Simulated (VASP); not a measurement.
MgTe:

```xyz
4
Lattice="4.5200 0.0000 0.0000 -2.2600 3.9144 0.0000 0.0000 0.0000 7.3300" Properties=species:S:1:pos:R:3 pbc="T T T"
Te    2.2600    1.3048    6.4870
Te    0.0000    2.6096    2.8220
Mg    2.2600    1.3048    3.6650
Mg    0.0000    2.6096    0.0000
```

```yaml
Program: VASP 6.6.1
Task: relaxation of cell and atoms
Functional: BLYP
Dispersion: D3(BJ)
Potentials_or_basis: VASP PAW PBE potentials, release 64 (Te, Mg)
Cutoff: 600 eV
k_mesh: 7 × 7 × 4
Occupations: fermi-dirac, width 0.05 eV
Spin: no spin polarisation
```

At the start: pressure -0.3 GPa; volume 32.42 Å³/atom.

Where does the relaxation end?

Over 10 steps the energy falls by 4.2 meV/atom and the volume is 32.18 Å³/atom (-0.8 %); space group P6_3mc (No. 186, to 0.05 Å).

Step by step:
| step | energy change (eV) | largest force (eV/Å) | pressure (GPa) | volume (Å³) |
| --- | --- | --- | --- | --- |
| 1 | 0.0000 | 0.2466 | -0.26 | 129.69 |
| 2 | -0.0117 | 0.0694 | 0.00 | 128.71 |
| 3 | -0.0117 | 0.0559 | 0.02 | 128.65 |
| 4 | -0.0131 | 0.0470 | 0.02 | 128.64 |
| 5 | -0.0159 | 0.0181 | 0.03 | 128.60 |
| 6 | -0.0153 | 0.0493 | 0.04 | 128.51 |
| 7 | -0.0167 | 0.0093 | 0.04 | 128.57 |
| 8 | -0.0167 | 0.0109 | 0.04 | 128.56 |
| 9 | -0.0166 | 0.0138 | -0.06 | 128.89 |
| 10 | -0.0167 | 0.0003 | 0.00 | 128.70 |

Final structure:
```yaml
crystal:
  lattice:
    - [4.49595, 0.00000, 0.00000]
    - [-2.24798, 3.89361, 0.00000]
    - [0.00000, 0.00000, 7.35204]
  atoms:
    - { symbol: Te, position: [0.66667, 0.33333, 0.88005] }
    - { symbol: Te, position: [0.33333, 0.66667, 0.38005] }
    - { symbol: Mg, position: [0.66667, 0.33333, 0.50495] }
    - { symbol: Mg, position: [0.33333, 0.66667, 0.00495] }
```

Caveat: the PAW data sets were made with another functional, which shifts forces and pressure a little.

Timing: the BLYP+D3(BJ) cell relaxation behind this (4 atoms in its input) took 7.2 min (wall time) on one MPI rank of AMD EPYC 9R45 (Zen 5). Launch command: `mpirun -np 1 vasp_std > vasp.out`. The host was shared, so the time is rough.
